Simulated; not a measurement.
The system is Sr2BBrN2.

```xyz
6
Lattice="2.0746 1.1978 8.8958 -2.0746 1.1978 8.8958 0.0000 -2.3955 8.8958" Properties=species:S:1:pos:R:3 pbc="T T T"
Sr    0.0000    0.0000   20.0734
Sr    0.0000    0.0000    6.6141
Br    0.0000    0.0000    0.0000
N     0.0000    0.0000   14.6935
N     0.0000    0.0000   11.9939
B     0.0000    0.0000   13.3437
```

The cell comes from a database or a generator and needn't be the stable form of this composition.

- Program: an electronic-structure code
- Task: single point
- Functional: PBE
- Potentials or basis: built-in PAW
- Cutoff: 420 eV (not typed: the program's choice for these potentials)
- k mesh: 8 × 8 × 8
- Occupations: fermi-dirac, width 0.05 eV
- Spin: no spin polarisation

On this cell: pressure 0.0 GPa; largest force 0.039 eV/Å; band gap on the k mesh 2.40 eV, indirect (least direct gap 2.86 eV).

The same run follows on a disturbed copy (atoms moved at random, drawn with an rms of 0.05 Å):

```xyz
6
Lattice="2.0746 1.1978 8.8958 -2.0746 1.1978 8.8958 0.0000 -2.3955 8.8958" Properties=species:S:1:pos:R:3 pbc="T T T"
Sr    0.0009   -0.0490   20.1011
Sr   -0.0472    0.0149    6.5900
Br    0.0479    0.0240    0.0272
N    -0.0100    0.0193   14.6855
N    -0.0022    0.0244   12.0047
B    -0.0037    0.0301   13.3367
```

Task: What does the disturbed cell give?

Result: The energy moves by +4.8 meV/atom; pressure 0.7 GPa; largest force 0.793 eV/Å; band gap on the k mesh 2.39 eV, indirect (least direct gap 2.87 eV).

Forces in eV/Å, atoms in the order of the input:
```
Sr   0.008  0.359 -0.125
Sr   0.182  0.029  0.116
Br  -0.067 -0.021 -0.060
N   -0.112  0.028  0.115
N    0.036 -0.247 -0.753
B   -0.047 -0.148  0.707
```

Stress tensor (GPa, compression positive):
```
-0.27  0.18  0.17
 0.18  0.32 -0.27
 0.17 -0.27  1.98
```

A k mesh can miss the band edges.

Of two timed runs behind this (PBE single point; inputs of 6 atoms), the shorter needed 7.2 s of wall time and the longer 36 s, on 2 threads of Arm Neoverse V2. Launch command: `dft run input.yaml --threads 2 --pin off --max-ram 5120MiB --backend cpu --events-out ev --progress --plain --runs-dir out`. The hosts were shared, so the times are rough. The program was a development build.
